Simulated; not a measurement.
BaHgO2: moving Ba off its site

BaHgO2, R-3m, a = 4.096 Å, c = 19.210 Å. The structure is a Materials Project entry; whether it is the stable form wasn't checked. The program: PBEsol, PAW, 420 eV, Γ-centred 9×9×9 mesh on 4 atoms, Gaussian smearing 0.05 eV; no spin polarisation.

```xyz
4
Lattice="2.0482 1.1825 6.4033 -2.0482 1.1825 6.4033 0.0000 -2.3650 6.4033" Properties=species:S:1:pos:R:3 pbc="T T T"
Ba    0.0000    0.0000    9.6050
Hg    0.0000    0.0000    0.0000
O     0.0000    0.0000   17.2532
O     0.0000    0.0000    1.9568
```

Atom 1 (Ba) moves by x along the unit vector (-0.766, -0.442, 0.466), with its periodic images; all else is held. y is the free energy of the cell over the start, F the force along the path summed over the moved atoms. Symmetry makes y even in x.

```
  x (Å) y (meV) F (eV/Å)
-0.3000        ?         ?
-0.1500     41.7      0.58
 0.0000      0.0      0.00
 0.0375      2.5     -0.13
 0.0750     10.1     -0.27
 0.1125     23.0     -0.42
 0.1875     66.5     -0.75
 0.2250     98.4     -0.95
 0.2625    138.1     -1.17
```

Question: Fit y = c2 x² + c4 x⁴ to the energies of the other rows, give the force constant, and predict energy and force of the missing row.

Answer: Least squares on the rows shown. y = 1776.6 x² + 3301.4 x⁴. The force constant is 2 c2 = 3.55 eV/Å² (for all images moving together, not for a lone atom). The force −dy/dx at the missing row is 1.42 eV/Å (computed 1.42). At x = -0.3000 the fit asked for gives 186.6 meV. The run gave 186.6 meV, the same to the digits shown.

Spin–orbit coupling is left out, which can shift energies with elements as heavy as these.

Cost: 9 runs of about 3.4 core-minutes in all, on Intel Xeon 6975P-C (Granite Rapids) (shared hosts).